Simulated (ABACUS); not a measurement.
# CrB2 (P6/mmm) in ABACUS: notebook

The runs below take CrB2 through band structure, equation of state, with r2SCAN.

All numbers are computed with ABACUS 3.10.1; they aren't measurements. Logs are shortened: lines on timing, memory, paths and dates and some standing lists are left out, and cuts for length are marked.

### 1 Starting point

The structure is hexagonal, space group P6/mmm (No. 191). Conventional cell: a = 2.970 Å, b = 2.970 Å, c = 3.070 Å, α = 90.00°, β = 90.00°, γ = 120.00°. Cr (site symmetry 6/mmm) has 12 B at 2.30 Å as nearest neighbours. B (site symmetry -6m2) is surrounded by 3 B at 1.71 Å.

### 2 Band structure, r2SCAN, collinear spin, ferromagnetic start

Contents of INPUT:

```
INPUT_PARAMETERS
suffix              CrB2
calculation         nscf
basis_type          pw
pseudo_dir          ./
symmetry            -1
dft_functional      MGGA_X_R2SCAN+MGGA_C_R2SCAN
ecutwfc             110.0
pseudo_rcut         7
nspin               2
nbands              22
ks_solver           dav
smearing_method     fd
smearing_sigma      0.00367493
scf_thr             1e-08
scf_nmax            100
mixing_type         broyden
mixing_beta         0.4
mixing_tau          1
init_chg            file
pw_diag_thr         1e-07
out_band            1
kpar                4
```

Contents of STRU:

```
ATOMIC_SPECIES
Cr 51.9961 Cr_ONCV_PBE-1.2.upf
B 10.8100 B_ONCV_PBE-1.2.upf

LATTICE_CONSTANT
1.8897261246

LATTICE_VECTORS
2.9700000000 0.0000000000 0.0000000000
-1.4850000000 2.5720954492 0.0000000000
0.0000000000 0.0000000000 3.0700000000

ATOMIC_POSITIONS
Direct

Cr
0.0
1
0.0000000000 0.0000000000 0.0000000000 1 1 1 mag 3

B
0.0
2
0.6666666667 0.3333333333 0.5000000000 1 1 1 mag 0
0.3333333333 0.6666666667 0.5000000000 1 1 1 mag 0
```

Contents of KPT:

```
K_POINTS
12
Line
0.00000000 0.00000000 0.00000000 10 // G
0.50000000 0.00000000 0.00000000 10 // M
0.33333333 0.33333333 0.00000000 10 // K
0.00000000 0.00000000 0.00000000 10 // G
0.00000000 0.00000000 0.50000000 10 // A
0.50000000 0.00000000 0.50000000 10 // L
0.33333333 0.33333333 0.50000000 10 // H
0.00000000 0.00000000 0.50000000 1 // A
0.50000000 0.00000000 0.50000000 10 // L
0.50000000 0.00000000 0.00000000 1 // M
0.33333333 0.33333333 0.00000000 10 // K
0.33333333 0.33333333 0.50000000 1 // H
```

Potentials or basis: SG15 ONCV 1.2 PBE, plane waves.

The run is started by

```bash
> OMP_NUM_THREADS=1 mpirun -np 4 abacus > log
```

running log:

```text
ABACUS v3.10.1

               Atomic-orbital Based Ab-initio Computation at UStc

 ------------------------------------------------------------------------------------

 READING GENERAL INFORMATION
                           global_out_dir = OUT.CrB2/
                           global_in_card = INPUT
                               pseudo_dir = ./
                              orbital_dir =
                                    DSIZE = 4
                                    GSIZE = 1

 READING UNITCELL INFORMATION
                                    ntype = 2
                  lattice constant (Bohr) = 1.88973
              lattice constant (Angstrom) = 1

 READING ATOM TYPE 1
                               atom label = Cr
                      L=0, number of zeta = 1
                      L=1, number of zeta = 1
                      L=2, number of zeta = 1
             number of atom for this type = 1
               magnetization of element 1 = 3

 READING ATOM TYPE 2
                               atom label = B
                      L=0, number of zeta = 1
                      L=1, number of zeta = 1
                      L=2, number of zeta = 1
             number of atom for this type = 2
               magnetization of element 2 = 0

                        TOTAL ATOM NUMBER = 3
DIRECT COORDINATES
    atom                   x                   y                   z     mag                  vx                  vy                  vz
taud_Cr1            0.0000000000        0.0000000000        0.0000000000  3.0000        0.0000000000        0.0000000000        0.0000000000
taud_B1            0.6666666667        0.3333333333        0.5000000000  0.0000        0.0000000000        0.0000000000        0.0000000000
taud_B2            0.3333333333        0.6666666667        0.5000000000  0.0000        0.0000000000        0.0000000000        0.0000000000

                          Volume (Bohr^3) = 158.263
                             Volume (A^3) = 23.4521

 Lattice vectors: (Cartesian coordinate: in unit of a_0)
                +2.97                  +0                  +0
               -1.485             +2.5721                  +0
                   +0                  +0               +3.07
 Reciprocal vectors: (Cartesian coordinate: in unit of 2 pi/a_0)
              +0.3367           +0.194394                  -0
                   -0           +0.388788                  -0
                   +0                  -0           +0.325733
 The esolver type has been set to : ksdft_pw

                PAO radial cut off (Bohr) = 7

 Read in pseudopotential file is Cr_ONCV_PBE-1.2.upf
                     pseudopotential type = NC
          exchange-correlation functional = PBE
                 nonlocal core correction = 0
                        valence electrons = 14
                                     lmax = 2
                           number of zeta = 0
                     number of projectors = 6
                           L of projector = 0
                           L of projector = 0
                           L of projector = 1
                           L of projector = 1
                           L of projector = 2
                           L of projector = 2
 XC functional updated to : MGGA_X_R2SCAN+MGGA_C_R2SCAN
          exchange-correlation functional = MGGA_X_R2SCAN+MGGA_C_R2SCAN
                PAO radial cut off (Bohr) = 7

 Read in pseudopotential file is B_ONCV_PBE-1.2.upf
                     pseudopotential type = NC
          exchange-correlation functional = PBE
                 nonlocal core correction = 0
                        valence electrons = 3
                                     lmax = 1
                           number of zeta = 0
                     number of projectors = 4
                           L of projector = 0
                           L of projector = 0
                           L of projector = 1
                           L of projector = 1
 XC functional updated to : MGGA_X_R2SCAN+MGGA_C_R2SCAN
[... 54 lines left out ...]
 k(3/186) Iter steps (avg)=25 threshold=1e-07
 k(4/186) Iter steps (avg)=21 threshold=1e-07
 k(5/186) Iter steps (avg)=23 threshold=1e-07
 k(6/186) Iter steps (avg)=20 threshold=1e-07
 k(7/186) Iter steps (avg)=21 threshold=1e-07
 k(8/186) Iter steps (avg)=22 threshold=1e-07
 k(9/186) Iter steps (avg)=22 threshold=1e-07
 k(10/186) Iter steps (avg)=22 threshold=1e-07
[... 28 lines left out ...]
 k(39/186) Iter steps (avg)=14 threshold=1e-07
 k(40/186) Iter steps (avg)=13 threshold=1e-07
 k(41/186) Iter steps (avg)=13 threshold=1e-07
 k(42/186) Iter steps (avg)=12 threshold=1e-07
 k(43/186) Iter steps (avg)=12 threshold=1e-07
 k(44/186) Iter steps (avg)=12 threshold=1e-07
 k(45/186) Iter steps (avg)=12 threshold=1e-07
 k(46/186) Iter steps (avg)=12 threshold=1e-07
 k(47/186) Iter steps (avg)=12 threshold=1e-07
 k(48/186) Iter steps (avg)=14 threshold=1e-07
[... levels at 48 k points of this process ...]

          total magnetism (Bohr mag/cell) = 2.39919
       absolute magnetism (Bohr mag/cell) = 2.84466
                        nelec for spin up = 11.1996
                      nelec for spin down = 8.80040

 Density error is 0.00000000000
                          Error Threshold = 1.00000000000e-07
----------------------------------------------------------
     Energy           Rydberg                 eV
----------------------------------------------------------
 E_KohnSham     -178.9030239185      -2434.1005147218
 E_KS(sigma->0) -178.9027068057      -2434.0962001804
 E_Harris       -178.9030239185      -2434.1005147218
 E_band         -10.9451558829       -148.9164855055
 E_one_elec     -59.0752424559       -803.7599081323
 E_Hartree      40.3462395511        548.9387507674
 E_xc           -23.8074028025       -323.9163326955
 E_Ewald        -136.3659839854      -1855.3543955787
 E_entropy(-TS) -0.0006342257        -0.0086290827
 E_descf        0.0000000000         0.0000000000
 E_exx          0.0000000000         0.0000000000
 E_Fermi        1.2124941428         16.4968291336
----------------------------------------------------------

 charge density convergence is achieved
 final etot is -2434.1005147 eV
 EFERMI = 16.496829134 eV

 STATE ENERGY(eV) AND OCCUPATIONS    NSPIN == 2
SPIN UP :
 1/24 kpoint (Cartesian) = 0.0000 0.0000 0.0000 (3103 pws)
       1       -58.9397      0.0107527
       2       -29.6814      0.0107527
       3       -29.5081      0.0107527
       4       -29.5081      0.0107527
       5        1.25186      0.0107527
       6        12.3173      0.0107527
[... 14 lines left out ...]
      21        38.5802        0.00000
      22        42.6893        0.00000

 2/24 kpoint (Cartesian) = 0.016835 0.0097197 0.0000 (3101 pws)
       1       -58.9392      0.0107527
       2       -29.6808      0.0107527
       3       -29.5123      0.0107527
       4       -29.5091      0.0107527
       5        1.30285      0.0107527
       6        12.3294      0.0107527
[... 14 lines left out ...]
      21        38.8222        0.00000
      22        41.9545        0.00000

 3/24 kpoint (Cartesian) = 0.033670 0.019439 0.0000 (3109 pws)
       1       -58.9377      0.0107527
       2       -29.6790      0.0107527
       3       -29.5245      0.0107527
       4       -29.5121      0.0107527
       5        1.45511      0.0107527
       6        12.0848      0.0107527
[... 14 lines left out ...]
      21        39.3849        0.00000
      22        40.6845        0.00000

 4/24 kpoint (Cartesian) = 0.050505 0.029159 0.0000 (3110 pws)
       1       -58.9355      0.0107527
       2       -29.6761      0.0107527
       3       -29.5434      0.0107527
       4       -29.5166      0.0107527
       5        1.70660      0.0107527
       6        11.5913      0.0107527
[... 14 lines left out ...]
      21        39.4065        0.00000
      22        39.6082        0.00000

 5/24 kpoint (Cartesian) = 0.067340 0.038879 0.0000 (3100 pws)
       1       -58.9327      0.0107527
       2       -29.6726      0.0107527
       3       -29.5672      0.0107527
       4       -29.5224      0.0107527
       5        2.05399      0.0107527
       6        10.9436      0.0107527
[... 14 lines left out ...]
      21        38.6255        0.00000
      22        38.9046        0.00000

 6/24 kpoint (Cartesian) = 0.084175 0.048599 0.0000 (3098 pws)
       1       -58.9295      0.0107527
       2       -29.6686      0.0107527
       3       -29.5934      0.0107527
       4       -29.5288      0.0107527
       5        2.49288      0.0107527
       6        10.1800      0.0107527
[... 14 lines left out ...]
      21        38.0922        0.00000
      22        38.1287        0.00000

[... levels at 42 further k points ...]

 --------------------------------------------
 !FINAL_ETOT_IS -2434.100514721777 eV
 --------------------------------------------

 Output bands in file: OUT.CrB2/BANDS_1.dat

 Output bands in file: OUT.CrB2/BANDS_2.dat
```

Run time: 2.3 min. Hardware: 4 MPI ranks of Intel Xeon Platinum 8259CL at 2.50GHz (Skylake/Cascade Lake), shared host; peak memory 0.6 GiB.

Levels at the corners of the path, in eV from the Fermi level:
Spin up:
```
point  band 9  band 10  band 11  band 12  band 13  band 14
    Γ   -2.53    -0.83    -0.83     2.16     2.16     5.80
    M   -3.93    -1.19    -0.62    -0.18     4.09     6.09
    K   -3.16    -1.19    -1.11    -1.11     6.12     6.12
    Γ   -2.53    -0.83    -0.83     2.16     2.16     5.80
    A   -2.23    -2.23    -1.39    -0.52    -0.52     7.65
    L   -4.28    -1.07    -0.50     2.00     2.56     3.27
    H   -4.57    -1.13     1.76     1.76     1.81     1.81
    A   -2.23    -2.23    -1.39    -0.52    -0.52     7.65
    L   -4.28    -1.07    -0.50     2.00     2.56     3.27
    M   -3.93    -1.19    -0.62    -0.18     4.09     6.09
    K   -3.16    -1.19    -1.11    -1.11     6.12     6.12
    H   -4.57    -1.13     1.76     1.76     1.81     1.81
```
Spin down:
| point | band 6 | band 7 | band 8 | band 9 | band 10 | band 11 | band 12 | band 13 |
| --- | --- | --- | --- | --- | --- | --- | --- | --- |
| Γ | -2.81 | -2.73 | -2.73 | -1.12 | 2.28 | 2.28 | 4.58 | 4.58 |
| M | -10.66 | -4.03 | -3.03 | -1.58 | 1.78 | 3.51 | 3.77 | 4.14 |
| K | -9.77 | -8.33 | -1.55 | -1.55 | 2.22 | 2.22 | 2.98 | 7.25 |
| Γ | -2.81 | -2.73 | -2.73 | -1.12 | 2.28 | 2.28 | 4.58 | 4.58 |
| A | -9.09 | -0.73 | -0.73 | -0.03 | -0.03 | 1.39 | 1.39 | 3.16 |
| L | -8.78 | -5.12 | -4.51 | -3.97 | 3.73 | 3.84 | 4.82 | 4.91 |
| H | -9.44 | -6.83 | -3.86 | -3.86 | 3.85 | 4.56 | 4.56 | 5.01 |
| A | -9.09 | -0.73 | -0.73 | -0.03 | -0.03 | 1.39 | 1.39 | 3.16 |
| L | -8.78 | -5.12 | -4.51 | -3.97 | 3.73 | 3.84 | 4.82 | 4.91 |
| M | -10.66 | -4.03 | -3.03 | -1.58 | 1.78 | 3.51 | 3.77 | 4.14 |
| K | -9.77 | -8.33 | -1.55 | -1.55 | 2.22 | 2.22 | 2.98 | 7.25 |
| H | -9.44 | -6.83 | -3.86 | -3.86 | 3.85 | 4.56 | 4.56 | 5.01 |

Caveat: the density is read from an earlier self-consistent run, whose mesh may be coarse.

(Part 1 of 2 ends here.)
